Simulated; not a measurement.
Mg$_{3}$ZnO$_{4}$: random displacements

These are results of DFT PBEsol, scalar-relativistic, plane waves, PAW, not measurements. The runs took a 420 eV cutoff, a Γ-centred 6×6×6 mesh and Gaussian smearing (0.05 eV). No spin polarisation. Energies are free energies at this smearing, counted from the undisturbed cell; pressure is positive in compression.

Reference structure (as given, not relaxed at this level, and it needn't be the usual structure):

```
Mg Zn O
1.0
     4.28008    0.00000    0.00000
     0.00000    4.28008    0.00000
     0.00000    0.00000    4.28008
Mg Zn O
3 1 4
Cartesian
  0.0000 2.1400 2.1400
  2.1400 0.0000 2.1400
  2.1400 2.1400 0.0000
  0.0000 0.0000 0.0000
  2.1400 0.0000 0.0000
  2.1400 2.1400 2.1400
  0.0000 0.0000 2.1400
  0.0000 2.1400 0.0000
```

The atoms are displaced (Å, in the unstrained cell):

| atom | ux | uy | uz |
| --- | --- | --- | --- |
| Mg1 | 0.007 | 0.071 | -0.033 |
| Mg2 | 0.028 | -0.040 | 0.027 |
| Mg3 | 0.011 | -0.025 | -0.095 |
| Zn4 | -0.056 | -0.098 | 0.110 |
| O5 | -0.033 | 0.072 | 0.015 |
| O6 | 0.012 | -0.001 | -0.006 |
| O7 | 0.095 | 0.042 | 0.023 |
| O8 | -0.065 | -0.020 | -0.041 |

The cell is not strained.

(1) What are the energy change, the stress and the forces?

Results:

(1) ΔE = 32.1 meV/atom; stress (xx, yy, zz, yz, xz, xy; compression positive) (-4.94, -4.38, -4.27, -0.32, -0.06, -0.06) GPa; gap on the mesh 2.07 eV.
```csv
atom,Fx (eV/Å),Fy,Fz
Mg1,0.13,-0.78,0.18
Mg2,-0.12,0.64,-0.15
Mg3,-0.36,0.00,0.67
Zn4,0.32,0.69,-0.56
O5,0.27,-0.86,-0.07
O6,0.06,0.36,-0.23
O7,-0.78,-0.38,-0.06
O8,0.48,0.32,0.23
```

Of two timed runs behind this (PBEsol single point; inputs of 8 atoms), the shorter took 5.2 s of wall time and the longer 29 s, on 2 threads (processor not recorded). Launch command: `dft run input.yaml --threads 2 --pin off --max-ram 2560MiB --backend cpu --events-out ev --progress --plain --runs-dir out`. The program was a development build.
